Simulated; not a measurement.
Gradients around a point defect in CsPbBr3 with Sr replacing Cs

Defect: Sr replacing Cs, cell charge +1, 20 atoms; a supercell of CsPbBr3 (cubic perovskite type, Pm-3m) built from a structure deposited in the COD, with the ions relaxed around the defect (PBE).

```cif
data_Cs3SrPb4Br12
_symmetry_space_group_name_H-M 'Im-3m'
_symmetry_Int_Tables_number 229
_cell_length_a 11.7400
_cell_length_b 11.7400
_cell_length_c 11.7400
_cell_angle_alpha 90.000
_cell_angle_beta 90.000
_cell_angle_gamma 90.000
loop_
_atom_site_label
_atom_site_type_symbol
_atom_site_symmetry_multiplicity
_atom_site_Wyckoff_symbol
_atom_site_fract_x
_atom_site_fract_y
_atom_site_fract_z
Sr Sr 2 a 0.0000 0.0000 0.0000
Cs Cs 6 b 0.0000 0.0000 0.5000
Pb Pb 8 c 0.2500 0.2500 0.2500
Br Br 24 h 0.0000 0.2298 0.2298
```

One atom of each set is listed; the run and its k-mesh use a cell of 20 atoms with edges of 10.17, 10.17, 10.17 Å.

Computed with an electronic-structure code: DFT, PBE, plane waves and PAW, scalar-relativistic, 420 eV cutoff, Γ-centred 2×2×2 k-points, Fermi–Dirac smearing 0.01 eV, cell charge +1.

C_Q = eQV_zz/h, which is 24.18 MHz for Q = 1 b and V_zz = 10²¹ V/m²; η = (V_xx − V_yy)/V_zz.

Moments used: Q(87Sr) = 305.0 mb; Q(79Br) = 308.7 mb; Q(133Cs) = -3.430 mb. A dash for C_Q marks nuclei without such a moment.

The last gradient column comes from a run on the pure host: its own cell of 5 atoms at the same lattice, PBE, 6×6×6 k-points, ions relaxed with PBE. Small differences can come from the two k-meshes.

Task: List the sites by distance from the defect with their parameters.

Result: The run is not spin-polarised.

```
site  atoms alike  distance (Å)  to the next image (Å)  V_zz (10²¹ V/m²)     η  C_Q (MHz)  V_zz (η) in the pure host
  Sr            1          0.00                  10.17              0.00     –          0                    Cs 0.00
  Br           12          3.81                   7.39             16.11  0.47        120                20.4 (0.00)
  Pb            4          5.08                   5.08             -8.20  0.00          –                       0.00
  Cs            3          5.87                   5.87             -3.01  0.00      0.249                       0.00
```

Against the pure host, among the host's own atoms, the gradient tensor moves most on Pb at 5.08 Å, by 8.20 along its most changed direction (V_zz from 0.00 to -8.20); on Cs, the farthest listed (5.87 Å), it moves by 3.01.

The impurity has 12 Br at 3.81 Å.

The defect repeats with the cell of 20 atoms, so it feels its images. Pb and Cs lie about as near to a second image as to the first, so V_zz and η there (zeros too) aren't those beside a lone defect. The relaxation keeps the site symmetry m-3m of the start, so the impurity can't leave its site; a start off the site could end lower. This high-symmetry form of CsPbBr3 is unstable when cold, to tilts of the octahedra. The symmetry of the cell holds that distortion back, wholly or in part, and it would change the field gradients, the more the larger the distortion. A uniform background compensates the cell's charge. Spin–orbit coupling is left out, which by the program's warning shifts gradients at and beside Pb by some per cent, and by up to a factor of two.

The relaxation (3 steps) took 51 s of wall time (51 s of CPU time) and 1.2 GiB at its peak, on 1 thread of Arm Neoverse V2 (aarch64; 8 cores open to the job, memory cap 3.0 GiB, no GPU), a shared host with a load of 0.8 a core.
